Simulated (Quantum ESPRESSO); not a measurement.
Crystal: NbAgO3.

```
Ag Nb O
1.0
     4.02399    0.00000    0.00000
     0.00000    4.02399    0.00000
     0.00000    0.00000    4.02399
Ag Nb O
1 1 3
Direct
  0.50000 0.50000 0.50000
  0.00000 0.00000 0.00000
  0.00000 0.00000 0.50000
  0.00000 0.50000 0.00000
  0.50000 0.00000 0.00000
```

The cell comes from a database or a generator and needn't be the stable form of this composition.

Base run:

```yaml
Program: Quantum ESPRESSO 7.5
Functional: LDA
Potentials_or_basis: PseudoDojo 0.4.1 SR LDA standard
Cutoff: 1170 eV
Density_cutoff: 4680 eV
k_mesh: 6 × 6 × 6, shifted
Occupations: fermi-dirac, width 0.05 eV
Spin: no spin polarisation
```

Its results: pressure -15.2 GPa; electronic dielectric tensor (diagonal) 8.14.

The run is repeated on the same cell with these changes: functional from LDA to PBEsol; potentials or basis from PseudoDojo 0.4.1 SR LDA standard to PseudoDojo 0.4.1 SR PBEsol standard; cutoff from 1170 eV to 1143 eV; density cutoff from 4680 eV to 4572 eV. What comes out?

Pressure -10.5 GPa; electronic dielectric tensor (diagonal) 8.07.

Caveats: the cell is more than 3 GPa from zero pressure, which shifts response properties.

Cost: two timed runs behind this (inputs of 5 atoms) needed 14 min of wall time each, on one thread of Intel Xeon at 2.5 GHz (Skylake/Cascade Lake). The hosts were shared with other jobs.
